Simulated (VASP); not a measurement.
# KNbO₃, nudged elastic band: which settings are enough?

KNbO₃, P4mm (no. 99), 5 atoms in the cell. PBE, nudged elastic band; PAW potentials Nb_sv, K_sv, O (PBE set). VASP 6.6.1.

Wanted: barrier within 0.02 eV.

Path: polar cell switched through its nonpolar parent at fixed lattice; Moving images: 3.

The series start from Cutoff ENCUT (eV): 500; k mesh: 4 × 4 × 4; SCF threshold EDIFF (eV): 1e-5; PREC: Normal; LREAL: no. Each series keeps the choices made before it, and each single choice may use up half of a tolerance. Times cover all steps of a run.

## Cutoff ENCUT (eV)

| Cutoff ENCUT (eV) | Barrier (eV) | Time (s) |
|---|---|---|
| 350 | 0.068 | 16 |
| 400 | 0.066 | 18 |
| 450 | 0.065 | 19 |
| 500 | 0.065 | 22 |
| 550 | 0.065 | 21 |
| 600 (reference) | 0.065 | 22 |

## k mesh

| k mesh | Barrier (eV) | Time (s) |
|---|---|---|
| 2 × 2 × 2 | 0.653 | 24 |
| 3 × 3 × 3 | 0.136 | 17 |
| 4 × 4 × 4 | 0.068 | 16 |
| 5 × 5 × 5 | 0.053 | 18 |
| 6 × 6 × 6 (reference) | 0.049 | 27 |

## SCF threshold EDIFF (eV)

| SCF threshold EDIFF (eV) | Barrier (eV) | Time (s) |
|---|---|---|
| 0.001 | 0.053 | 14 |
| 0.0001 | 0.053 | 15 |
| 1e-5 | 0.053 | 18 |
| 1e-6 (reference) | 0.053 | 19 |

## PREC

| PREC | Barrier (eV) | Time (s) |
|---|---|---|
| Normal | 0.053 | 14 |
| Accurate | 0.053 | 17 |

## LREAL

| LREAL | Barrier (eV) | Time (s) |
|---|---|---|
| no | 0.053 | 14 |
| Auto | 0.052 | 16 |

## Question

The rows run from the loosest to the tightest (no order: PREC, LREAL). For each series: choose the loosest value from which every tighter one stays within half of the tolerance; where there is no order, keep the first row unless others stay within half of the tolerance and take at least 30 % less time, and then take the fastest.

## Answer

- Cutoff ENCUT (eV): 350
- k mesh: 5 × 5 × 5
- SCF threshold EDIFF (eV): 0.001
- PREC: Normal
- LREAL: no

## All choices together

| Input | Barrier (eV) | Time (s) |
|---|---|---|
| chosen settings | 0.053 | 14 |
| reference settings throughout | 0.046 | 44 |

The tolerance is met.

## The input

INCAR.step1:
```
PREC = Normal
ENCUT = 350
EDIFF = 0.001
ISMEAR = 0
SIGMA = 0.05
LREAL = False
LASPH = True
NELM = 100
ALGO = Normal
LWAVE = False
LCHARG = False
IBRION = 2
NSW = 100
ISIF = 2
EDIFFG = -0.02
POTIM = 0.5
KPAR = 6
```

INCAR.step3:
```
PREC = Normal
ENCUT = 350
EDIFF = 0.001
ISMEAR = 0
SIGMA = 0.05
LREAL = False
LASPH = True
NELM = 100
ALGO = Normal
LWAVE = False
LCHARG = False
IBRION = 1
POTIM = 0.3
NSW = 200
EDIFFG = -0.05
SPRING = -5
IMAGES = 3
KPAR = 2
```

KPOINTS:
```
Automatic mesh
0
Gamma
  5 5 5
  0 0 0
```

00/POSCAR:
```
KNbO3
1.0
    3.9960000000      0.0000000000      0.0000000000
    0.0000000000      3.9960000000      0.0000000000
    0.0000000000      0.0000000000      4.0630000000
Nb K O
1 1 3
Direct
    0.5000000000      0.5000000000      0.5019533205
    0.0000000000      0.0000000000      0.0176058233
    1.0000000000      0.5000000000      0.5396113232
    0.5000000000      0.0000000000      0.5396113232
    0.5000000000      0.5000000000      0.0432182098
```

01/POSCAR:
```
KNbO3
1.0
    3.9960000000      0.0000000000      0.0000000000
    0.0000000000      3.9960000000      0.0000000000
    0.0000000000      0.0000000000      4.0630000000
Nb K O
1 1 3
Direct
    0.5000000000      0.5000000000      0.5151743892
    0.0000000000      0.0000000000      0.0230027685
    1.0000000000      0.5000000000      0.5340060097
    0.5000000000      0.0000000000      0.5340060097
    0.5000000000      0.5000000000      0.0358108230
```

02/POSCAR:
```
KNbO3
1.0
    3.9960000000      0.0000000000      0.0000000000
    0.0000000000      3.9960000000      0.0000000000
    0.0000000000      0.0000000000      4.0630000000
Nb K O
1 1 3
Direct
    0.5000000000      0.5000000000      0.5283954578
    0.0000000000      0.0000000000      0.0283997138
    1.0000000000      0.5000000000      0.5284006961
    0.5000000000      0.0000000000      0.5284006961
    0.5000000000      0.5000000000      0.0284034361
```

03/POSCAR:
```
KNbO3
1.0
    3.9960000000      0.0000000000      0.0000000000
    0.0000000000      3.9960000000      0.0000000000
    0.0000000000      0.0000000000      4.0630000000
Nb K O
1 1 3
Direct
    0.5000000000      0.5000000000      0.5416165265
    0.0000000000      0.0000000000      0.0337966590
    1.0000000000      0.5000000000      0.5227953826
    0.5000000000      0.0000000000      0.5227953826
    0.5000000000      0.5000000000      0.0209960493
```

04/POSCAR:
```
KNbO3
1.0
    3.9960000000      0.0000000000      0.0000000000
    0.0000000000      3.9960000000      0.0000000000
    0.0000000000      0.0000000000      4.0630000000
Nb K O
1 1 3
Direct
    0.5000000000      0.5000000000      0.5548375952
    0.0000000000      0.0000000000      0.0391936043
    1.0000000000      0.5000000000      0.5171900690
    0.5000000000      0.0000000000      0.5171900690
    0.5000000000      0.5000000000      0.0135886625
```

POSCAR.step1:
```
KNbO3
1.0
    3.9960000000      0.0000000000      0.0000000000
    0.0000000000      3.9960000000      0.0000000000
    0.0000000000      0.0000000000      4.0630000000
Nb K O
1 1 3
Direct
    0.5000000000      0.5000000000      0.5000000000
    0.0000000000      0.0000000000      0.0180000000
    0.0000000000      0.5000000000      0.5400000000
    0.5000000000      0.0000000000      0.5400000000
    0.5000000000      0.5000000000      0.0440000000
```

POSCAR.step2:
```
KNbO3
1.0
    3.9960000000      0.0000000000      0.0000000000
    0.0000000000      3.9960000000      0.0000000000
    0.0000000000      0.0000000000      4.0630000000
Nb K O
1 1 3
Direct
    0.5000000000      0.5000000000      0.5000000000
    0.0000000000      0.0000000000     -0.0180000000
    0.0000000000      0.5000000000      0.4600000000
    0.5000000000      0.0000000000      0.4600000000
    0.5000000000      0.5000000000     -0.0440000000
```

Commands (each step's output is kept before the next begins):
```
cat potpaw_PBE.64/Nb_sv/POTCAR potpaw_PBE.64/K_sv/POTCAR potpaw_PBE.64/O/POTCAR > POTCAR
cp INCAR.step1 INCAR
cp POSCAR.step1 POSCAR
mpirun -np 6 vasp_std > vasp.out
cp POSCAR.step2 POSCAR
mpirun -np 6 vasp_std > vasp.out
# 00 and 04 hold the relaxed ends, the second shifted as a whole so that the mean position stays; the images between are interpolated (linear)
cp INCAR.step3 INCAR
mpirun -np 6 vasp_std > vasp.out
```

The chosen input took VASP 6.6.1 14 s on 6 cores (Intel Xeon 6975P-C (Granite Rapids)), a shared host.
